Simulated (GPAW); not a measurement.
Runs of GPAW 26.7.0 on ZnS (Wurtzite-2H). It takes space group P6_3mc (No. 186, hexagonal). The conventional cell has a = 3.811 Å, b = 3.811 Å, c = 6.234 Å, α = 90.00°, β = 90.00°, γ = 120.00°. Zn (site symmetry 3m) is surrounded by 4 S at 2.31 to 2.40 Å. S (site symmetry 3m) has 4 Zn at 2.31 to 2.40 Å as nearest neighbours. 

```csv
task,level,potentials or basis,cell,cutoff (eV),band path,band points,optimizer,fmax,max steps,grid spacing,gap on the mesh (eV),pressure (GPa),largest force (eV/Å)
band structure,PBE,"PAW data sets generated in the run's folder for this functional, pw",as given,600,"GMKGALHA,LM,KH",80,-,-,-,-,2.24,2.4,0.33
relaxation of cell and atoms,RPBE+D3,"the program's PAW data sets (release 1.2.1) made for this functional, pw",relaxed to 5 GPa,600,-,-,FIRE,0.02 eV/Å,60,-,2.63,5.0,-
band structure,PBE,"GPAW PAW data sets (gpaw-data 1.2.1), fd",as given,-,"GMKGALHA,LM,KH",60,-,-,-,0.2 Å,2.24,-,0.33
band structure,MS2,"GPAW PAW data sets (gpaw-data 1.2.1), pw",as given,600,"GMKGALHA,LM,KH",80,-,-,-,-,(a),0.3,0.33
relaxation of cell and atoms,PBEsol,"PAW data sets generated in the run's folder for this functional, pw",relaxed to -1 GPa,600,-,-,BFGS,0.01 eV/Å,100,-,(b),-1.0,0.01
```

Alike in all rows: no spin polarisation; k mesh 6 × 6 × 3; smearing fermi-dirac 0.05 eV.

**Question.** Estimate the missing entries.

**Answer.** (a) 2.62; (b) 2.10.

Caveats: the real-space grid changes only in steps as the cell moves (some runs); the real-space grid adds noise to forces (some runs); the PAW data sets were made with another functional, which shifts forces and pressure a little (some runs).

Wall-clock times with 4 atoms in the input: PBE band structure (2 runs), 64 s to 3.7 min each; PBEsol cell relaxation, 2.7 min; MS2 band structure, 2.9 min; RPBE+D3 cell relaxation, 5.6 min. They ran on one thread of AMD EPYC 9R45 (Zen 5) or Intel Xeon 6975P-C (Granite Rapids). This isn't a like-for-like benchmark. The hosts were shared with other jobs, which can slow a run.
